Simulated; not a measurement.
# LaRh3B2

The computed numbers are results of PBE with spin–orbit coupling (two-component spinors) in a plane-wave PAW code at 420 eV, Γ-centred 6×6×10 mesh, 0.05 eV Gaussian smearing. The datasets are the program's generated set soft_2.

```
La B Rh
1.0
     5.49185    0.00000    0.00000
    -2.74593    4.75608    0.00000
     0.00000    0.00000    3.17234
La B Rh
1 2 3
Direct
  0.00000 0.00000 0.00000
  0.33333 0.66667 0.00000
  0.66667 0.33333 0.00000
  0.50000 0.00000 0.50000
  0.50000 0.50000 0.50000
  0.00000 0.50000 0.50000
```

The chain of runs began from a cell as deposited in COD, expanded in volume.

The cell is relaxed to zero pressure at this level.

Path: Γ–M–K–Γ–A–L–H–A | L–M | H–K, with Γ = (0.000, 0.000, 0.000), M = (0.500, 0.000, 0.000), K = (0.333, 0.333, 0.000), A = (0.000, 0.000, 0.500), L = (0.500, 0.000, 0.500), H = (0.333, 0.333, 0.500) in reciprocal vectors of the calculation's cell.

Q: Is it a metal or an insulator, and if it has a gap, where are the band edges on this path?

A: A metal: bands cross the Fermi level.

Bands as a text map, energy in eV from the Fermi level (dashes), each leg drawn with the same width:
```
  4.86 |   ***    * *    *  *  ****     ** *** **** *   *
  4.57 |      **    *           ********    * **   *  ** 
  4.29 |        ** *             *** *      ** *       * 
  4.00 |    *  *** *     *          ***      ****  * * * 
  3.71 |     **  **             *               *** *  **
  3.43 |   ***********  *        **  ***    **** *** ** *
  3.14 |*************************************************
  2.86 |*************************************************
  2.57 |*   ********   *   *************************  ***
  2.29 |**************** **          **        **********
  2.00 |*******     ******      *****  *    *******   *  
  1.71 |       ******    *         *****      * *  *  ***
  1.43 | * ******   ***        ****     *   ** * **  *   
  1.14 |* *            ** *    *              ***        
  0.86 |**            ***     *          *    *          
  0.57 |***          **********          *** *         * 
  0.29 |   **********   ** *                 *** ** *   *
  0.00 |**------------**--*------*******--*-*------***---
 -0.29 | *            *   ***********  ******            
 -0.57 |  *          *     *******************  *  *  *  
 -0.86 |******   **   ***   **** **     ******    *    **
 -1.14 |****  ***  *******     **  ******    ***** **    
 -1.43 | ******  ****** *******  *************  ******  *
 -1.71 |*********** ********** *   ** ******  **  *******
 -2.00 |  ************     ********* *   ********** *  **
 -2.29 |   **********        ***   **  *  *   *****  ** *
 -2.57 |***  ***  *  ***   * * ****     *** *******   ***
 -2.86 |***     ** * **** *** *  ***    ** ******    *   
        Γ    M    K    Γ    A    L    H    AL     MH    K
```

Time and hardware: the run behind this (6 atoms in its input, 3 SCF iterations) needed 87 s (wall time) on 4 threads of Intel Xeon Platinum 8488C (Sapphire Rapids), with a peak memory of 1.8 GiB. Command: `dft run input.yaml --threads 4 --pin off --max-ram 7168MiB --backend cpu --events-out ev --progress --plain --runs-dir out`. The host was shared with other jobs. The program was a development build.
